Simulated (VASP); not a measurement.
**WO2: equation of state with PBE**

The system is WO2.

```
W O
1.0
     4.86000    0.00000    0.00000
     0.00000    4.86000    0.00000
     0.00000    0.00000    2.77000
W O
2 4
Direct
  0.50000 0.50000 0.50000
  0.00000 0.00000 0.00000
  0.80000 0.20000 0.50000
  0.70000 0.70000 0.00000
  0.20000 0.80000 0.50000
  0.30000 0.30000 0.00000
```

```yaml
Program: VASP 6.6.1
Task: equation of state
Functional: PBE
Potentials_or_basis: VASP PAW PBE potentials, release 64 (W_sv, O)
Cutoff: 520 eV
k_mesh: 6 × 6 × 10
Occupations: fermi-dirac, width 0.05 eV
Spin: no spin polarisation
Further_INCAR_settings: ALGO = Normal; EDIFF = 1e-07; NBANDS = 35
```

| Property | Result |
| --- | --- |
| Equilibrium volume | 11.72 Å³/atom (rough: see the caveat) |
| Bulk modulus at fixed shape and positions | 273 GPa (rough) |

Energy against volume, from the lowest point:
| volume (Å³/atom) | energy (meV/atom) |
| --- | --- |
| 10.250 | 199.83 |
| 10.468 | 139.03 |
| 10.686 | 90.76 |
| 10.904 | 53.78 |
| 11.122 | 26.97 |
| 11.341 | 9.35 |
| 11.559 | 0.00 |

All runs of the series together: 23 min on 1 thread of AMD EPYC 7R43 64-Core Processor (Zen 3) (shared host).

Caveat: the minimum lies near or beyond the end of the volumes run; the cell was scaled at fixed shape and fractional positions, which overstates the stiffness of a crystal with free parameters, most of all of layers and chains. The run has no spin-orbit coupling, so splittings on W are missing.
